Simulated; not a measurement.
**CsBrF₆: the gap against volume**

CsBrF₆, R-3, a = 7.592 Å, c = 7.698 Å. The structure is a COD entry; whether it is the stable form wasn't checked. The program: LDA, PAW, 420 eV, Γ-centred 6×6×6 mesh on 8 atoms, Gaussian smearing 0.02 eV; no spin polarisation. Shape and atoms are relaxed at each volume; x = ln(V/V0) with V0 = 16.010 Å³/atom. The gap is read at the mesh points alone.

| x | gap y (eV) |
| --- | --- |
| -0.1278 | 3.951 |
| -0.0943 | ? |
| -0.0619 | 3.996 |
| -0.0305 | 4.013 |
| 0.0000 | 4.031 |
| 0.0296 | 4.046 |
| 0.0583 | 4.058 |
| 0.0953 | 4.071 |

Task: Fit a straight line to the other rows, give the volume deformation potential of the gap and its pressure coefficient, and predict the missing gap. B0 = 20.4 GPa.

Result: Means x = -0.005286, y = 4.0237; Σ(Δx)² = 0.03426, ΣΔxΔy = 0.01850; the slope is their ratio. y = 4.0266 + 0.54005 x. The slope is the deformation potential a = dE_g/d ln V = 0.54 eV, and dE_g/dP = −a/B0 = -26.5 meV/GPa. With a term in x² added, the coefficient of x becomes 0.5120, 5 % less, which shows how far this figure hangs on the form. At x = -0.0943 the fit asked for gives 3.976 eV. The run gave 3.975 eV, so the fit is 0.001 eV too high, within the rms miss on the fitted rows (0.004 eV).

Spin-orbit coupling is left out, which matters for the bands of heavy elements. Semilocal functionals give gaps under the measured ones; changes of the gap mostly carry over better.

Wall-clock times with 8 atoms in the input, where recorded: LDA cell relaxation, 6.9 s; LDA fixed-volume relaxation (7 runs), 14 to 43 s each. They ran on 2 threads of Arm Neoverse V1 or virtual AMD Turin (Zen 5). Launch command: `dft run input.yaml --threads 2 --pin off --max-ram 5120MiB --backend cpu --events-out ev --progress --plain --runs-dir out`. This isn't a like-for-like benchmark. The hosts were shared with other jobs. The program was a development build.
